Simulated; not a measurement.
# Cr (P6_3/mmc): a series of runs, part 3 of 3

## Step 4: Band structure, PBEsol, collinear spin, ferromagnetic start

File input.yaml:

```yaml
crystal:
  lattice:
    - [2.714, 0.0, 0.0]
    - [-1.357, 2.3503929459, 0.0]
    - [0.0, 0.0, 4.41]
  atoms:
    - { symbol: Cr, position: [0.6666666667, 0.3333333333, 0.75], spin: 3.0 }
    - { symbol: Cr, position: [0.3333333333, 0.6666666667, 0.25], spin: 3.0 }
kpoints:
  mp_grid: { grid: [11, 11, 6] }
  band_path:
    path:
      - [0.0, 0.0, 0.0]
      - [0.5, 0.0, 0.0]
      - [0.3333333333, 0.3333333333, 0.0]
      - [0.0, 0.0, 0.0]
      - [0.0, 0.0, 0.5]
      - [0.5, 0.0, 0.5]
      - [0.3333333333, 0.3333333333, 0.5]
      - [0.0, 0.0, 0.5]
    npoints: 8
scf:
  occupations: { method: fermi_dirac, width: 0.05 }
hamiltonian:
  xc: pbesol
  pseudopotentials: { kind: all_electron, lapw: { basis_error: 0.001 } }
magnetization:
  spin_polarized: true
output:
  forces: true
  stress: true
  eigenvalues: true
```

Potentials or basis: all-electron LAPW, scalar-relativistic.

Command:

```bash
dft run input.yaml --threads 2 --pin off --max-ram 6144MiB --backend cpu --events-out ev --progress --plain --runs-dir out
```

Log:

```text
Warning: RAYON_NUM_THREADS=2 ignored (pool sized by the plan → 2); use --threads N
LAPW: plane waves up to 8.176 Å⁻¹, error target 1.0e-3 eV per atom; small_component_spin mean_spin; Cr in spheres of 1.353 Å, 14 of its electrons in bands, Dirac shells [] (how accurate: hamiltonian.pseudopotentials.lapw.basis_error, Limitations)
Engine: dft, x86_64-unknown-linux-gnu
Pseudopotentials: kind: all_electron
Pseudopotential: Cr, LAPW, valence charge 14, lapw/all_electron/scalar/gaussian/Cr, Koelling and Harmon's equation, gaussian nucleus
Functional definition: PBEsol
  exchange = pbesol_x
  correlation = pbesol_c
Crystal: 2 atoms, lattice volume = 28.131 Å³
Basis set: ecut = 254.67849223297054 eV, 263 PW (Γ), exchange–correlation at level 2
Bands: 21, of which v1, the nominal top of the filled ones, is band 14 counted from 1 (13 counted from 0)
Symmetry: 24 space group operations
Space group: P63/mmc (ITA 194), of the structure as read, at distance tolerance 3.0e-5 Å
Magnetic group: BNS 194.263 (UNI 1493), of the structure as read, at distance tolerance 3.0e-5 Å
k-points: 64 of 726
Non-local potential: Cr, projectors of the file, none
Initial density: superposition of atomic densities (chi_scale 0.1, normalization cell)
Starting moments: Σ|m| = 6 μB on 2 of 2 sites
Initial wavefunctions: plane waves of lowest kinetic energy (no species holds an atomic orbital)
Functional: x = pbesol(κ = 0.804, μ = 0.12345679012345678), c = pbesol(β = 0.046)
iter 1 solved again at ethr=1.19e-3 eV; its pass at ethr=1.00e-1 eV (dr2=3.34e-1 eV) is discarded
SCF iter   1: F=—  HF=-57132.084665 eV  |F-HF|=—  |Δ(HF+E_count)|=         —  Δρ=8.00e-2 (↑8.00e-2 ↓6.33e-2)  dr2=3.36e-1  dr2_m=1.20e0  M=2.466 μB ∫|m|=2.466 μB  β_m=0.30  ethr=1.19e-3  ⟨swp⟩=2.5  Hψ=17910  notcnv=0
Mixer restart at iter 1: flushing history
preconditioner: auto → none  [metal: Δε(μ)=0.022 eV  Ē_g=5.416 eV  σ=0.050 eV  W_gap=0.11  n_scr=8 (ndim 8)  ℏωp=24.3 eV  f_vac=0.000  D(μ)=3.37/eV (n_scr^D=42)  sad-step TF]
SCF iter   2: F=—  HF=-57132.105184 eV  |F-HF|=—  |Δ(HF+E_count)|=   2.05e-2  Δρ=4.41e-2 (↑4.41e-2 ↓3.79e-2)  dr2=6.97e-2  dr2_m=4.10e-1  M=2.840 μB ∫|m|=2.840 μB  β_m=0.43  ethr=1.19e-3  ⟨swp⟩=2.9  Hψ=8852  notcnv=0
SCF iter   3: F=—  HF=-57132.754639 eV  |F-HF|=—  |Δ(HF+E_count)|=   6.49e-1  Δρ=2.91e-2 (↑2.91e-2 ↓2.40e-2)  dr2=4.30e-2  dr2_m=1.67e-1  M=2.368 μB ∫|m|=2.368 μB  β_m=0.54  ethr=2.49e-4  ⟨swp⟩=3.0  Hψ=9035  notcnv=0
iter 4 solved again at ethr=1.80e-6 eV; its pass at ethr=1.54e-4 eV (dr2=5.05e-4 eV) is discarded
SCF iter   4: F=—  HF=-57132.933055 eV  |F-HF|=—  |Δ(HF+E_count)|=   1.78e-1  Δρ=2.69e-3 (↑2.69e-3 ↓2.65e-3)  dr2=5.04e-4  dr2_m=1.69e-3  M=1.882 μB ∫|m|=1.884 μB  β_m=0.77  ethr=1.80e-6  ⟨swp⟩=2.5  Hψ=14245  notcnv=0
SCF iter   5: F=—  HF=-57132.942281 eV  |F-HF|=—  |Δ(HF+E_count)|=         —  Δρ=8.42e-4 (↑5.75e-4 ↓8.42e-4)  dr2=1.48e-4  dr2_m=5.69e-5  M=1.692 μB ∫|m|=1.694 μB  β_m=0.89  ethr=1.80e-6  ⟨swp⟩=3.0  Hψ=8454  notcnv=0
the basis was enlarged: its passes take 830.4 KiB over the memory plan, 2 of 2 planned eigensolver slots
SCF iter   6: F=—  HF=-57132.949040 eV  |F-HF|=—  |Δ(HF+E_count)|=   6.76e-3  Δρ=2.99e-4 (↑2.99e-4 ↓2.91e-4)  dr2=8.93e-6  dr2_m=1.94e-5  M=1.640 μB ∫|m|=1.640 μB  β_m=0.94  ethr=5.27e-7  ⟨swp⟩=3.0  Hψ=8461  notcnv=0
SCF iter   7: F=—  HF=-57132.949166 eV  |F-HF|=—  |Δ(HF+E_count)|=   1.26e-4  Δρ=2.68e-5 (↑2.68e-5 ↓2.23e-5)  dr2=1.11e-7  dr2_m=1.16e-7  M=1.647 μB ∫|m|=1.648 μB  β_m=0.96  ethr=3.19e-8  ⟨swp⟩=2.9  Hψ=8141  notcnv=0
SCF iter   8: F=—  HF=-57132.949167 eV  |F-HF|=—  |Δ(HF+E_count)|=   9.83e-7  Δρ=4.77e-6 (↑4.77e-6 ↓3.95e-6)  dr2=4.83e-9  dr2_m=3.73e-9  M=1.649 μB ∫|m|=1.649 μB  β_m=0.98  ethr=3.97e-10  ⟨swp⟩=3.0  Hψ=8358  notcnv=0
SCF iter   9: F=-57132.949167 eV  HF=-57132.949167 eV  |F-HF|=1.13e-8  |Δ(HF+E_count)|=   4.63e-8  Δρ=1.90e-6 (↑1.44e-6 ↓1.90e-6)  dr2=2.58e-9  dr2_m=1.14e-10  M=1.649 μB ∫|m|=1.649 μB  ethr=1.72e-11  ⟨swp⟩=3.0  Hψ=8469  notcnv=0
SCF 1 converged in 9 iterations: F = -57132.949167 eV  dr2 = 2.58e-9
NSCF: frozen V_eff on 57 k-points
Symmetry: 12 space group operations
k-points: 64 of 726 (time reversal used)
Initial density: read from a saved state, or passed on in memory by an earlier SCF of this step, an earlier step, the calling program or the single point that the run made first
Starting moments: Σ|m| = 6 μB on 2 of 2 sites; this step starts from the density that it was given
Initial wavefunctions: those read from a saved state, or passed on in memory by an earlier step or the calling program
iter 1 solved again at ethr=9.22e-12 eV; its pass at ethr=3.57e-6 eV (dr2=2.58e-9 eV) is discarded
SCF iter   1: F=—  HF=-57132.949167 eV  |F-HF|=—  |Δ(HF+E_count)|=         —  Δρ=1.90e-6 (↑1.44e-6 ↓1.90e-6)  dr2=2.58e-9  dr2_m=1.14e-10  M=1.649 μB ∫|m|=1.649 μB  ethr=9.22e-12  ⟨swp⟩=3.7  Hψ=14035  notcnv=0
the basis was enlarged: its passes take 830.4 KiB over the memory plan, 2 of 2 planned eigensolver slots
preconditioner: auto → none  [metal: Δε(μ)=0.004 eV  Ē_g=4.799 eV  σ=0.050 eV  W_gap=0.02  n_scr=8 (ndim 8)  ℏωp=24.3 eV  f_vac=0.000  D(μ)=4.14/eV (n_scr^D=66)]
SCF iter   2: F=—  HF=-57133.197303 eV  |F-HF|=—  |Δ(HF+E_count)|=   2.48e-1  Δρ=3.55e-2 (↑3.55e-2 ↓2.18e-2)  dr2=2.84e0  dr2_m=2.34e-2  M=1.701 μB ∫|m|=2.094 μB  ethr=3.57e-6  ⟨swp⟩=3.6  Hψ=9816  notcnv=0  defer=8
SCF iter   3: F=—  HF=-57132.943689 eV  |F-HF|=—  |Δ(HF+E_count)|=   2.54e-1  Δρ=3.43e-3 (↑3.43e-3 ↓1.82e-3)  dr2=2.91e-2  dr2_m=1.84e-4  M=1.909 μB ∫|m|=1.941 μB  ethr=3.57e-6  ⟨swp⟩=3.0  Hψ=9263  notcnv=0
an SCF along what the orbitals of the run's state read of its open shells (or to have them read: on a GPU, or by another smearing), with 12 of the crystal's symmetry operations given up, reached no lower state that the run goes on to. This is no proof of a minimum
SCF converged after 9 iterations
Magnetization: 1.6486 μB (14.8243 up, 13.1757 down)
Absolute magnetization: 1.6494 μB (∫|ρ↑−ρ↓|)
Spin contamination: 0.0038 ħ² per cell (⟨S²⟩ above its minimum at these occupations)
Per-site moments (μB) at R_I (Å): [(0.7938909946937844, 1.3525245021155226), (0.7938909946937844, 1.3525245021155226)]
Free energy (F): -57132.949167 eV
Harris-Foulkes:  -57132.949167 eV  (|F-HF|=1.13e-8)
Internal energy: -57132.914553 eV  (E = F + TS)
E sigma→0 (E₀):  -57132.931860 eV
Entropy (-TS):   -0.034614 eV (-17.307 meV/atom)
Fermi energy:    15.537313 eV
--- Per-component energies (eV) ---
  E_band       = -382.328926
  E_kinetic    = 57774.669083
  E_xc         = -2593.132227
  E_electrostatic = -112314.451409  (all electrons and nuclei)
  E_smearing   = -0.034614  (= −TS)
  E_closure    = 0.000000  (closes the sum)
  E_atoms      = -57113.980463  (free atoms, spherical and without spin; not in F)
  Σ components = -57132.949167   (vs F -57132.949167, Δ=0.00e0)
  Basis errors (estimates in eV, not in F): energy 1.7e-4 per atom: plane waves 1.4e-4 (7.0e-5 summed), levels above the bands 1.5e-71, relativity 6.4e-9, radial functions 3.2e-5, core shells 5.9e-9; eigenvalues (radial functions only) 7.0e-7; not estimated: angular momenta, meshes, grids; target (lapw.basis_error) 1.0e-3; muffin-tin radii Cr 1.353 Å
--- Forces (eV/Å), atoms counted from 1 ---
  atom   1  Cr    -0.00000000     0.00000000     0.00000000
  atom   2  Cr     0.00000000    -0.00000000     0.00000000
  max |Σ_I F_I| component: 4.63e-18 eV/Å
--- Stress (GPa, compression-positive) ---
      -33.721667      -0.000000       0.000000
        0.000000     -33.721667       0.000000
        0.000000       0.000000     -29.000004
  P = ⅓ Tr σ = -32.1478 GPa (-321.478 kbar)
--- Band table (eV; the first three rows and the last of 128) ---
  k-point 0 ↑: bands = ["-56.1143", "-56.0242", "-27.7037", "-27.3485", "-27.3485", "-27.2810", "-27.2810", "-27.2082", "8.3524", "11.9553", "14.8994", "14.8994", "14.9420", "15.2708", "15.2708", "15.7236", "15.7236", "15.9075", "16.9729", "16.9729", "22.8323"]
  k-point 1 ↑: bands = ["-56.1083", "-56.0303", "-27.6712", "-27.3440", "-27.3440", "-27.2855", "-27.2855", "-27.2422", "8.5967", "11.8431", "14.8352", "14.8352", "14.8514", "15.1867", "15.1867", "15.3376", "15.9026", "15.9026", "16.9579", "16.9579", "23.9119"]
  k-point 2 ↑: bands = ["-56.0919", "-56.0468", "-27.5821", "-27.3344", "-27.3317", "-27.3317", "-27.2979", "-27.2979", "9.2940", "11.3149", "14.5830", "14.6289", "14.7806", "14.7806", "15.0028", "15.0028", "16.2682", "16.2682", "16.8618", "16.8618", "26.3458"]
  k-point 63 ↓: bands = ["-55.2368", "-55.2368", "-26.9057", "-26.9057", "-26.7787", "-26.7787", "-26.5844", "-26.5844", "13.6317", "13.6317", "14.2968", "14.2968", "14.8167", "14.8167", "16.4308", "16.4308", "17.7737", "17.7737", "21.7540", "21.7540", "24.1027"]
```

Run time: 26 s. Hardware: 2 threads of AMD EPYC 7R43 (Zen 3), shared host; peak memory 0.61 GiB.

Results:

```
Free energy             : -57132.9492 eV
Pressure                : -32.1 GPa
Band gap along the path : none (metal or under the smearing width)
Net moment              : 1.65 μB per cell
Absolute moment         : 1.65 μB per cell
Site moments            : Cr +0.79 μB
```

Levels at the corners of the path, in eV from the Fermi level:
Spin up:
```tsv
point	band 13	band 14	band 15	band 16	band 17	band 18
Γ	-0.60	-0.27	-0.27	0.19	0.19	0.37
M	-0.78	-0.68	-0.21	1.60	1.71	1.77
K	-1.02	-1.02	0.01	1.35	1.35	1.43
Γ	-0.60	-0.27	-0.27	0.19	0.19	0.37
A	-0.70	-0.70	-0.70	-0.70	1.09	1.09
L	0.29	0.29	0.72	0.72	1.70	1.70
H	-1.25	-1.25	0.13	0.13	1.55	1.55
A	-0.70	-0.70	-0.70	-0.70	1.09	1.09
```
Spin down:
| point | band 10 | band 11 | band 12 | band 13 | band 14 | band 15 | band 16 | band 17 | band 18 | band 19 |
| --- | --- | --- | --- | --- | --- | --- | --- | --- | --- | --- |
| Γ | -3.13 | -0.01 | 0.05 | 0.05 | 0.44 | 0.44 | 0.65 | 0.94 | 0.94 | 2.21 |
| M | -2.59 | -2.27 | -0.78 | -0.07 | -0.02 | 0.39 | 2.36 | 2.50 | 2.53 | 3.56 |
| K | -1.80 | -1.80 | -1.60 | -0.36 | -0.36 | 0.71 | 2.02 | 2.02 | 2.21 | 5.85 |
| Γ | -3.13 | -0.01 | 0.05 | 0.05 | 0.44 | 0.44 | 0.65 | 0.94 | 0.94 | 2.21 |
| A | -4.90 | -0.58 | -0.58 | 0.00 | 0.00 | 0.00 | 0.00 | 1.86 | 1.86 | 1.86 |
| L | -2.93 | -1.41 | -1.41 | 1.03 | 1.03 | 1.17 | 1.17 | 2.46 | 2.46 | 3.10 |
| H | -1.58 | -1.54 | -1.54 | -0.72 | -0.72 | 0.86 | 0.86 | 2.22 | 2.22 | 6.76 |
| A | -4.90 | -0.58 | -0.58 | 0.00 | 0.00 | 0.00 | 0.00 | 1.86 | 1.86 | 1.86 |

Caveat: the pressure on the cell as given is tens of GPa.

## Step 5: Summary

```csv
level,cutoff (eV),pressure (GPa),moment (μB)
PBE,255,-25.5,1.73
LDA,254,-38.3,1.10
PBEsol,255,-32.1,1.65
```

Alike in all rows: task band structure; potentials or basis all-electron LAPW, scalar-relativistic; spin collinear, ferromagnetic start; cell as given; k mesh 11 × 11 × 6; smearing fermi-dirac 0.05 eV; basis error allowed 0.001 eV/atom.

The pressure there spans -38.3 GPa (LDA) to -25.5 GPa (PBE); a positive pressure means that this level wants a larger cell, a negative one a smaller.

Caveats: the pressure on the cell as given is tens of GPa (some runs).

Compare energies only between runs with the same functional and basis.
